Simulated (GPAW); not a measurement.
**SrC2 in GPAW: convergence with plane-wave cutoff (eV)**

Crystal: SrC2.

```
CELL_PARAMETERS angstrom
2.51733 1.45338 2.30666
-2.51733 1.45338 2.30666
0.00000 -2.90676 2.30666
ATOMIC_POSITIONS crystal
Sr 0.00000 0.00000 0.00000
C 0.40844 0.40844 0.40844
C 0.59156 0.59156 0.59156
```

The cell comes from a database or a generator and needn't be the stable form of this composition.

```yaml
Program: GPAW 26.7.0
Task: convergence study
Functional: PBE
Potentials_or_basis: GPAW PAW data sets (gpaw-data 1.2.1)
Cutoff: 300 eV
Basis: pw
k_mesh: 6 × 6 × 6
Occupations: fermi-dirac, width 0.05 eV
Spin: no spin polarisation
```

These are the settings of the first run; the series varies plane-wave cutoff (eV), with any setting tied to it.

Hardware: 1 thread of Arm Neoverse V1, with other jobs on the host.

```tsv
plane-wave cutoff (eV)	energy less the tightest run, at zero smearing (meV/atom)	pressure (GPa)	largest force (eV/Å)	gap on the mesh (eV)	SCF cycles	CPU time (s)	peak memory (GiB)
300	445.17	-13.26	1.203	1.806	10	7.7	0.13
350	177.87	-6.69	0.398	1.816	10	12	0.13
400	70.47	-3.02	0.020	1.827	10	13	0.14
500	18.98	-0.44	0.114	1.826	10	12	0.15
600	14.49	-0.11	0.111	1.826	10	19	0.16
700	11.93	-0.20	0.112	1.826	10	23	0.17
800	7.92	-0.26	0.119	1.826	10	23	0.18
1000	2.00	-0.19	0.137	1.826	10	39	0.21
1200	0.00	-0.12	0.138	1.826	10	48	0.24
```

Against the tightest run, the pressure stays within 0.1 GPa from 1000 on; the largest force stays within 0.005 eV/Å from 1000 on; the gap on the mesh stays within 0.01 eV from 400 on. Not settled before the last step: the energy (to 1 meV/atom). The tightest run that finished is the yardstick and may itself not be fully converged.
